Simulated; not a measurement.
CaC₂: the gap under pressure

CaC₂, Immm, a = 3.787 Å, b = 4.887 Å, c = 5.356 Å. The structure is a Materials Project entry; whether it is the stable form wasn't checked. The program: PBE, PAW, 420 eV, Γ-centred 10×10×10 mesh on 3 atoms, Gaussian smearing 0.02 eV; no spin polarisation. Cell and atoms are relaxed at each pressure, and no other structure is tried, so the rows at high pressure may lie past a change of phase. The gap is sought over the whole zone. The pressures are the targets, met within 0.03 GPa.

```tsv
P (GPa)	gap y (eV)
-2.0	?
0.0	2.375
2.0	2.278
5.0	2.139
10.0	1.934
20.0	1.566
40.0	0.925
```

Q: Fit y = E0 + αP + βP² to the other rows and predict the missing gap.

A: Least squares on the rows shown. y = 2.3669 − 0.044923 P + 0.00022285 P². So α = -44.9 meV/GPa at zero pressure. With a term in P³ added, the coefficient of P becomes -0.04924, 10 % more, which shows how far this figure hangs on the form. At P = -2.0 the fit asked for gives 2.458 eV. The run gave 2.477 eV, so the fit is 0.019 eV too low, 1.2 % of the span of the series, against an rms of 0.006 eV on the fitted rows. The row lies outside the fitted range. With a term in P³ added, a fit to the same known rows predicts 2.475 eV, so most of the miss is curvature that the known rows already hold.

Semilocal functionals give gaps under the measured ones; changes of the gap mostly carry over better.

Time and hardware: 14 of the runs behind this (inputs of 3 atoms) needed 6.7 to 35 s of wall time each (median 15 s), on one thread (processor not recorded). For example: PBE cell relaxation, 25 s. The program was a development build.
